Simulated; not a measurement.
Single points with PBE, PAW, spin-restricted, at the geometries given.

Question: Which of them gave these results: no gap, pressure -7.0 GPa, largest force 0.64 eV/Å, largest positive Bader charge +0.00 e?
A.
CsBrF6 (420 eV, 5×5×5 mesh on the cell that ran, as a rule the primitive one, fermi-dirac 0.1 eV)
Space group R-3:H (No. 148). a = 7.749 Å, b = 7.749 Å, c = 7.911 Å, α = 90.00°, β = 90.00°, γ = 120.00°
```csv
atom,site,symmetry,x,y,z
F,18f,1,0.5475,0.8261,0.5303
Cs,3b,-3.,0.0000,0.0000,0.5000
Br,3a,-3.,0.0000,0.0000,0.0000
```
B.
P (420 eV, 11×11×11 mesh on the cell that ran, as a rule the primitive one, fermi-dirac 0.1 eV)
```
P
1.0
     1.78249    3.08737    0.00000
    -1.78249    3.08737    0.00000
     0.00000   -2.05824    3.30015
P
2
Direct
  0.22764 0.22764 0.68292
  0.77236 0.77236 0.31708
```
C.
La2MgCu2 (420 eV, 4×4×8 mesh on the cell that ran, as a rule the primitive one, fermi-dirac 0.1 eV)
```
Cu La Mg
1.0
     8.02748    0.00000    0.00000
     0.00000    8.02748    0.00000
     0.00000    0.00000    4.01643
Cu La Mg
4 4 2
Direct
  0.38050 0.88050 0.00000
  0.11950 0.38050 0.00000
  0.61950 0.11950 0.00000
  0.88050 0.61950 0.00000
  0.17368 0.67368 0.50000
  0.32632 0.17368 0.50000
  0.82632 0.32632 0.50000
  0.67368 0.82632 0.50000
  0.00000 0.00000 0.00000
  0.50000 0.50000 0.00000
```

Answer: B. The others gave La2MgCu2: no gap, -1.8 GPa; CsBrF6: gap 4.34 eV, 7.5 GPa.

Origins: La2MgCu2, a database entry at a rescaled volume; CsBrF6, a database entry at a rescaled volume; P, a known structure type with other elements, at an estimated volume. Caveats for one or more cells: an odd or shifted mesh can miss the band edges, so this level's true gap may be smaller.

Cost: 3 timed runs behind this (inputs of 2 to 10 atoms) took 26 to 99 s of wall time each, on one thread (processor not recorded). The program was a development build.
